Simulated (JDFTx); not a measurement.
# MoP (P-6m2) in JDFTx: a series of runs, part 2 of 2

JDFTx 1.7.0 (patched build). The steps go on from the part before.

## (5) Single point, revPBE

Contents of MoP.in:

```
include MoP.lattice
coords-type Lattice
include MoP.ionpos

ion-species pseudo/Mo.upf
ion-species pseudo/P.upf
elec-cutoff 40 320
elec-ex-corr gga-x-pbe-r gga-c-pbe
kpoint-folding 10 10 8
elec-smearing Fermi 0.0018374661
elec-n-bands 15
electronic-SCF nIterations 100 energyDiffThreshold 1e-09
electronic-minimize nIterations 30 energyDiffThreshold 1e-7
converge-empty-states yes
forces-output-coords Cartesian

dump-name run.$VAR
dump End Ecomponents EigStats BandEigs Kpoints Forces Stress ElecDensity
```

Contents of MoP.lattice:

```
lattice \
    6.0905872997    -3.0452936498     0.0000000000 \
    0.0000000000     5.2746033255     0.0000000000 \
    0.0000000000     0.0000000000     6.0301160637
```

Contents of MoP.ionpos:

```
ion Mo     0.0000000000     0.0000000000     0.0000000000 1
ion P      0.3333333333     0.6666666667     0.5000000000 1
```

Potentials or basis: PseudoDojo-SR-PBE-0.5-standard with smoothed tails.

Run with:

```sh
> jdftx -c 1 -i MoP.in -o MoP.out
```

The program printed:

```text
*************** JDFTx 1.7.0 (patched build) ***************

Input parsed successfully to the following command list (including defaults):
[... the input with its defaults ...]

---------- Setting up symmetries ----------

Found 24 point-group symmetries of the bravais lattice
Found 12 space-group symmetries with basis
Applied RMS atom displacement 1.7582e-10 bohrs to make symmetries exact.

---------- Initializing the Grid ----------
R =
[      6.09059     -3.04529            0  ]
[            0       5.2746            0  ]
[            0            0      6.03012  ]
unit cell volume = 193.72
G =
[    1.03162   0.595607         -0  ]
[          0    1.19121          0  ]
[          0         -0    1.04197  ]
Minimum fftbox size, Smin = [  52  52  52  ]
Chosen fftbox size, S = [  54  54  54  ]

---------- Initializing tighter grid for wavefunction operations ----------
R =
[      6.09059     -3.04529            0  ]
[            0       5.2746            0  ]
[            0            0      6.03012  ]
unit cell volume = 193.72
G =
[    1.03162   0.595607         -0  ]
[          0    1.19121          0  ]
[          0         -0    1.04197  ]
Minimum fftbox size, Smin = [  36  36  36  ]
Chosen fftbox size, S = [  36  36  36  ]

---------- Exchange Correlation functional ----------
Initialized LibXC exchange functional 'Revised PBE from Zhang & Yang'
Initialized LibXC correlation functional 'Perdew, Burke & Ernzerhof'

---------- Setting up pseudopotentials ----------
Width of ionic core gaussian charges (only for fluid interactions / plotting) set to 0

Reading pseudopotential file 'pseudo/Mo.upf':
  'Mo' pseudopotential, 'PBE' functional
  Generated using ONCVPSP code by D. R. Hamann
  14 valence electrons, 4 orbitals, 6 projectors, 1001 radial grid points, with lMax = 2
    4S    l: 0   occupation:  2.0   eigenvalue: -2.364714
    4P    l: 1   occupation:  6.0   eigenvalue: -1.414320
    4D    l: 2   occupation:  5.0   eigenvalue: -0.137921
    5S    l: 0   occupation:  1.0   eigenvalue: -0.150182
  Core radius for overlap checks: 1.35 bohrs.

Reading pseudopotential file 'pseudo/P.upf':
  'P' pseudopotential, 'PBE' functional
  Generated using ONCVPSP code by D. R. Hamann
  5 valence electrons, 2 orbitals, 6 projectors, 1001 radial grid points, with lMax = 2
    3S    l: 0   occupation:  2.0   eigenvalue: -0.513364
    3P    l: 1   occupation:  3.0   eigenvalue: -0.202372
  Core radius for overlap checks: 1.66 bohrs.

Initialized 2 species with 2 total atoms.

Folded 1 k-points by 10x10x8 to 800 k-points.

---------- Setting up k-points, bands, fillings ----------
Adding inversion symmetry to k-mesh for non-inversion-symmetric unit cell.
Reduced to 70 k-points under symmetry.
Computing the number of bands and number of electrons
Calculating initial fillings.
nElectrons:  19.000000   nBands: 15   nStates: 70

----- Setting up reduced wavefunction bases (one per k-point) -----
average nbasis = 2341.041 , ideal nbasis = 2340.769

---------- Setting up ewald sum ----------
Optimum gaussian width for ewald sums = 2.056506 bohr.
Real space sum over 1331 unit cells with max indices [  5  5  5  ]
Reciprocal space sum over 2197 terms with max indices [  6  6  6  ]

---------- Allocating electronic variables ----------
Initializing wave functions:  linear combination of atomic orbitals
Note: number of bands (15) exceeds available atomic orbitals (14)
Mo pseudo-atom occupations:   s ( 2 2 )  p ( 6 )  d ( 4 )
P pseudo-atom occupations:   s ( 2 )  p ( 3 )
	FillingsUpdate:  mu: +0.767050796  nElectrons: 19.000000
LCAOMinimize: Iter:   0  F: -74.9224827343024486  |grad|_K:  6.039e-03  alpha:  1.000e+00
	FillingsUpdate:  mu: +0.651812792  nElectrons: 19.000000
LCAOMinimize: Iter:   1  F: -74.9967759625454562  |grad|_K:  1.567e-03  alpha:  4.003e-01  linmin:  4.004e-01  cgtest: -1.106e+00
LCAOMinimize: 	Bad step direction: g.d > 0.
[... 12 lines of inner loops ...]
LCAOMinimize: Iter:   6  F: -75.0034634625271224  |grad|_K:  2.117e-07  alpha:  6.729e-01  linmin: -1.690e-03  cgtest:  1.759e-02
	FillingsUpdate:  mu: +0.674999608  nElectrons: 19.000000
LCAOMinimize: Iter:   7  F: -75.0034634628571411  |grad|_K:  3.856e-08  alpha:  9.356e-01  linmin: -8.803e-04  cgtest:  2.079e-03
LCAOMinimize: Converged (|Delta F|<1.000000e-06 for 2 iters).

-------- Electronic minimization -----------
Will mix electronic density at each iteration.
	FillingsUpdate:  mu: +0.674999608  nElectrons: 19.000000
	FillingsUpdate:  mu: +0.656845351  nElectrons: 19.000000
SCF: Cycle:  0   F: -75.094895921277384   dF: -9.143e-02   |Residual|: 8.342e-02   |deigs|: 1.323e-01
	FillingsUpdate:  mu: +0.641168534  nElectrons: 19.000000
SCF: Cycle:  1   F: -75.103106161380481   dF: -8.210e-03   |Residual|: 3.517e-02   |deigs|: 1.773e-02
	FillingsUpdate:  mu: +0.641098784  nElectrons: 19.000000
SCF: Cycle:  2   F: -75.103490388997358   dF: -3.842e-04   |Residual|: 1.618e-02   |deigs|: 1.460e-03
	FillingsUpdate:  mu: +0.639706059  nElectrons: 19.000000
SCF: Cycle:  3   F: -75.103534192257399   dF: -4.380e-05   |Residual|: 2.749e-03   |deigs|: 1.698e-03
	FillingsUpdate:  mu: +0.640027543  nElectrons: 19.000000
SCF: Cycle:  4   F: -75.103536063133419   dF: -1.871e-06   |Residual|: 5.515e-04   |deigs|: 3.879e-04
	FillingsUpdate:  mu: +0.639954457  nElectrons: 19.000000
SCF: Cycle:  5   F: -75.103536739150258   dF: -6.760e-07   |Residual|: 1.840e-04   |deigs|: 1.210e-04
	FillingsUpdate:  mu: +0.639941921  nElectrons: 19.000000
SCF: Cycle:  6   F: -75.103536815632623   dF: -7.648e-08   |Residual|: 3.642e-05   |deigs|: 4.226e-05
	FillingsUpdate:  mu: +0.639946285  nElectrons: 19.000000
SCF: Cycle:  7   F: -75.103536848361472   dF: -3.273e-08   |Residual|: 1.562e-05   |deigs|: 4.826e-05
	FillingsUpdate:  mu: +0.639947043  nElectrons: 19.000000
SCF: Cycle:  8   F: -75.103536855667883   dF: -7.306e-09   |Residual|: 8.038e-06   |deigs|: 2.510e-05
	FillingsUpdate:  mu: +0.639946475  nElectrons: 19.000000
SCF: Cycle:  9   F: -75.103536858693801   dF: -3.026e-09   |Residual|: 3.440e-06   |deigs|: 4.400e-05
	FillingsUpdate:  mu: +0.639946639  nElectrons: 19.000000
SCF: Cycle: 10   F: -75.103536859436687   dF: -7.429e-10   |Residual|: 2.841e-06   |deigs|: 3.059e-05
	FillingsUpdate:  mu: +0.639946545  nElectrons: 19.000000
SCF: Cycle: 11   F: -75.103536859800172   dF: -3.635e-10   |Residual|: 2.378e-06   |deigs|: 2.952e-05
SCF: Converged (|Delta E|<1.000000e-09 for 2 iters).

Setting wave functions to eigenvectors of Hamiltonian
Converging empty states (this may take a while):
EmptyStates: None of the convergence criteria satisfied.
|deigs|: 8.881e-05

# Stress tensor in Cartesian coordinates [Eh/a0^3]:
[  -0.00015143            0            0  ]
[            0  -0.00015143            0  ]
[            0            0 -0.000134848  ]

# Ionic positions in lattice coordinates:
ion Mo  -0.000000000016667   0.000000000016667   0.000000000000000 1
ion P   0.333333333316667   0.666666666683333   0.500000000000000 1

# Forces in Cartesian coordinates:
force Mo   0.000000000000000  -0.000000000000000   0.000000000000000 1
force P   0.000000000000000   0.000000000000000   0.000000000000000 1

# Energy components:
   Eewald =      -63.2088257882661111
       EH =       12.4465706624393082
     Eloc =      -48.6396849044726736
      Enl =        9.5618234085819900
      Exc =      -12.4889462943831688
 Exc_core =        2.1614656043696168
       KE =       25.0642166903408139
-------------------------------------
     Etot =      -75.1033806213902295
       TS =        0.0001562384099434
-------------------------------------
        F =      -75.1035368598001725

IonicMinimize: Iter:   0  F: -75.103536859800172  |grad|_K:  1.405e-35
IonicMinimize: Converged (|grad|_K<1.000000e-04).

#--- Lowdin population analysis ---
# oxidation-state Mo -0.005
# oxidation-state P +0.153

Dumping 'run.eigStats' ...
	eMin: -1.610677 at state 0 ( [ +0.000000 +0.000000 +0.000000 ] spin 0 )
	HOMO: +0.638013 at state 18 ( [ +0.000000 +0.300000 +0.375000 ] spin 0 )
	mu  : +0.639946
	LUMO: +0.640852 at state 10 ( [ +0.000000 +0.200000 +0.000000 ] spin 0 )
	eMax: +1.040157 at state 65 ( [ +0.300000 +0.300000 +0.000000 ] spin 0 )
	HOMO-LUMO gap: +0.002839
	Optical gap  : +0.031339 at state 65 ( [ +0.300000 +0.300000 +0.000000 ] spin 0 )
WARNING: the last solve of the electrons (or of bands or displaced states from it) ended unconverged.
Done!
```

What came out:

```
Free energy            : -2043.6713 eV
Pressure               : 4.3 GPa
Band gap on the k mesh : none (metal or under the smearing width)
```

Caveat: the empty levels aren't tightly converged; the potentials were made for another functional, which shifts forces and pressure.

## (6) Summary

| level | potentials or basis | gap on the mesh (eV) | pressure (GPa) |
| --- | --- | --- | --- |
| LDA | PseudoDojo-SR-LDA-0.4.1-standard with smoothed tails | none | -7.4 |
| PBEsol | PseudoDojo-SR-PBEsol-0.4.1-standard with smoothed tails | none | -3.7 |
| RPBE | PseudoDojo-SR-PBE-0.5-standard with smoothed tails | none | 4.9 |
| revPBE | PseudoDojo-SR-PBE-0.5-standard with smoothed tails | none | 4.3 |

Alike in all rows: task single point; no spin polarisation; cell as given; k mesh 10 × 10 × 8; cutoff (eV) 1088; smearing fermi-dirac 0.05 eV.

Caveats: the empty levels aren't tightly converged (some runs); the potentials were made for another functional, which shifts forces and pressure (some runs).

Total energies depend on the potentials used, so only differences within one code and one set of settings carry meaning.
